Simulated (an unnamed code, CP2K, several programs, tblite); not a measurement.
Energy against volume for a 10-atom cell of AgNbO3 (P4/mbm) from a materials database, at fixed shape and fractional coordinates, computed by several methods (PBE and r2SCAN, where shown, with plane waves in the unnamed code); the cell shown is that of r2SCAN. With free coordinates or axes held, a curve is too stiff, and on another method's shape its minimum isn't the method's own volume. It is tetragonal, P4/mbm (No. 127); a = 5.535 Å, c = 3.967 Å in the conventional setting, 12.15 Å³ an atom. Around Nb lie 6 O at 1.98–1.99 Å; around Ag lie 4 O at 2.53 Å; around O lie 2 Nb at 1.98 Å; around O lie 2 Nb at 1.99 Å and 2 Ag at 2.53 Å. No spin polarisation and no zero-point or thermal motion. Energies count from each curve's lowest point; fits are third-order Birch-Murnaghan.

```xyz
10
Lattice="5.5351 0.0000 0.0000 0.0000 5.5351 0.0000 0.0000 0.0000 3.9667" Properties=species:S:1:pos:R:3 pbc="T T T"
Nb    2.7676    2.7676    0.0000
Nb    0.0000    0.0000    0.0000
Ag    2.7676    0.0000    1.9833
Ag    0.0000    2.7676    1.9833
O     2.7676    2.7676    1.9833
O     0.0000    0.0000    1.9833
O     4.4218    3.8809    0.0000
O     1.1134    1.6542    0.0000
O     3.8809    1.1134    0.0000
O     1.6542    4.4218    0.0000
```

light PBE (260 eV, its own mesh), on the shape of the cell shown:
```
V (Å³/atom)  E (meV/atom)
     11.181         72.62
     11.667         29.65
     12.153          0.00
     12.639         29.77
     13.125         36.50
     13.611        107.44
```
The points scatter about a smooth fit, as a low cutoff and a light mesh can make them, so no fit is quoted.

Problem. PBE/SZV (CP2K), on the shape of the cell shown, gives
```csv
V (Å³/atom),E (meV/atom)
10.695,324.02
11.424,129.01
12.153,29.78
12.882,0.00
13.611,18.70
```
What equilibrium volume and bulk modulus follow?

Solution. V₀ = 12.93 Å³ an atom and B₀ = 186 GPa.

PBE, on the shape of its own relaxed cell:
```tsv
V (Å³/atom)	E (meV/atom)
11.708	30.75
12.081	7.30
12.455	0.00
12.829	6.51
13.202	24.68
```
V₀ = 12.46 Å³ an atom and B₀ = 196 GPa.

r2SCAN, on the shape of its own relaxed cell:
```tsv
V (Å³/atom)	E (meV/atom)
11.424	33.35
11.789	7.87
12.153	0.00
12.518	7.08
12.882	26.84
```
V₀ = 12.15 Å³ an atom and B₀ = 218 GPa.

GFN1-xTB (tblite), on the shape of the cell shown, as a cluster of 120 atoms at the zone centre:

| V (Å³/atom) | E (meV/atom) |
| --- | --- |
| 10.695 | 0.00 |
| 11.424 | 23.17 |
| 12.153 | 77.75 |
| 12.882 | 153.39 |
| 13.611 | 243.08 |

This method gives a far smaller gap than DFT in a full basis, or none.
The lowest point is an end point, so the minimum isn't bracketed.

The runs are scalar-relativistic, without spin-orbit coupling.

Wall times, where recorded: PBE single point in the unnamed code (11 runs, 10 atoms), 1 to 6.5 s each on 2 threads; r2SCAN single point in the unnamed code (5 runs, 10 atoms), 14 to 18 s each on 2 threads. They ran on Arm Neoverse V1. The times give a sense of scale. The hosts were shared, so the times are rough. The unnamed code was a development build.
